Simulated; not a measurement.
# CdTe: energy along a strain

CdTe, F-43m, a = 6.556 Å. The program: r2SCAN, PAW, 500 eV, Γ-centred 8×8×8 mesh on 2 atoms, Gaussian smearing 0.05 eV; no spin polarisation. Cell vectors (Å): 0.000 3.278 3.278; 3.278 0.000 3.278; 3.278 3.278 0.000. The cell is strained by x per cent times the pattern (0 0 0 1 0 0) in the order xx yy zz yz xz xy (engineering shears), with fractional coordinates held. y is the free energy over the start, V0 = 35.220 Å³/atom. Symmetry makes y even in x.

```
x (%) y (meV/atom)
-4.00          6.28
-2.00          1.57
 0.00          0.00
 0.50          0.10
 1.00          0.39
 1.50          0.88
 2.50          2.45
 3.00             ?
 3.50          4.81
```

**Question.** Fit y = c2 x² + c4 x⁴ to the other rows, get the stiffness along the pattern, and predict the missing energy.

**Answer.** Least squares on the rows shown. y = 0.3920 x² + 3.528×10⁻⁵ x⁴. The clamped-ion stiffness p·C·p = 2 × 3.920 eV × 160.2 / 35.220 Å³ = 36 GPa, which is C44 in these axes. At x = 3.00 the fit asked for gives 3.53 meV/atom. The run gave 3.53 meV/atom, the same to the digits shown.

Cost: 9 of the runs behind this (r2SCAN single point; inputs of 2 atoms) took 4.5 to 58 s of wall time each (median 52 s), on 1 to 2 threads of Arm Neoverse V2 or Intel Xeon at 2.5 GHz (Skylake/Cascade Lake). The hosts were shared, and the program was a development build.
